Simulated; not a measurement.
# Convergence of NbAs$_{2}$ with the plane-wave cutoff

Computed with DFT PBEsol, scalar-relativistic, plane waves, PAW.

```
Nb As
1.0
     4.62007   -1.68748    0.02230
     4.63793    1.73689    0.04094
    -3.74583    0.01717    6.72610
Nb As
2 4
Cartesian
  6.5556 0.0498 2.0748
  -1.2701 -0.0495 4.5218
  1.2583 0.2548 0.2474
  4.3338 0.1872 6.5379
  3.9652 0.0137 2.5095
  1.3480 -0.0436 4.3131
```

- Γ-centred k-mesh: 10×10×4
- occupation rule: Gaussian smearing, 0.1 eV
- spin treatment: unpolarised
- valence charge of the PAW sets: Nb 13, As 15

The atoms are held and the plane-wave cutoff is swept. Energies are extrapolated to zero smearing and count from the reference run, 600 eV. The cell was strained and its atoms displaced at random, so that forces don't vanish. Pressure is positive in compression and holds a correction for the finite cutoff (Pulay stress).

Times are rough; the reference took 2.6 min on 1 thread of Intel(R) Xeon(R) Platinum 8375C CPU @ 2.90GHz (Ice Lake), with other jobs on the host, peak memory 1.4 GiB.

Question: Tried: 200, 250, 300, 350, 420, 600 eV. From which plane-wave cutoff on does the energy per atom stay within 100, 10 and 1 meV of the reference?

Answer: 300 for 100 meV, 350 for 10 meV, 420 for 1 meV. The reference itself isn't shown to be converged. At 350 eV, where the energy is within 10 meV, force components already agree to within 0.003 eV/Å, where the largest force is 2.352 eV/Å.

| cutoff (eV) | ΔE (meV/atom) | P (GPa) | largest change of a force component (eV/Å) | plane waves at Γ | wall time (s) |
| --- | --- | --- | --- | --- | --- |
| 200 | 3873 | -2.38 | 0.312 | 675 | 38 |
| 250 | 575 | 0.44 | 0.083 | 957 | 46 |
| 300 | 54.8 | -0.04 | 0.031 | 1247 | 50 |
| 350 | 4.34 | -0.19 | 0.003 | 1605 | 70 |
| 420 | 0.76 | -0.21 | 0.001 | 2105 | 89 |
| 600 | 0.00 | -0.21 | 0.000 | 3567 | 160 |

9 further runs of this set didn't finish or converge.